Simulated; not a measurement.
Ca₃PN: reading a single point

```xyz
5
Lattice="4.7219 0.0000 0.0000 0.0000 4.7219 0.0000 0.0000 0.0000 4.7219" Properties=species:S:1:pos:R:3 pbc="T T T"
Ca    0.0000    2.3609    2.3609
Ca    2.3609    0.0000    2.3609
Ca    2.3609    2.3609    0.0000
N     2.3609    2.3609    2.3609
P     0.0000    0.0000    0.0000
```

Level: r2SCAN, no spin polarisation; 500 eV; 6×6×6 Γ-centred mesh; methfessel-paxton occupations (width 0.0417 eV); the program, fixed geometry.

**Stress.** The pressure is -1.0 GPa (compression positive), so with the atoms held at these fractions the cell would first shrink.
**Electronic structure.** The gap is 1.17 eV, direct at the points sampled.
**Formation energy.** -1.22 eV an atom against the elements' usual phases (free molecules for gases, crystals otherwise, with no correction for O₂ or N₂), so it is bound against them; other compounds may still compete. Relaxing would lower it.
**Contacts.** Ca–N at 2.36 Å: least valence density 0.32 e/Å³ and ELF 0.13 there, a closed-shell (ionic or weak) contact. P–Ca at 3.34 Å: least valence density 0.09 e/Å³ and ELF 0.07 there, a closed-shell (ionic or weak) contact. Both are smooth PAW fields, read partly inside the augmentation spheres.
**Charges.** Bader charges in e: Ca +1.40, P -2.16, N -2.05. In the mean Ca gives up most and P takes most.

Origin: a database entry at a rescaled volume.

Time and hardware: the run behind this (5 atoms in its input) took 30 s on one thread (processor not recorded). The program was a development build.
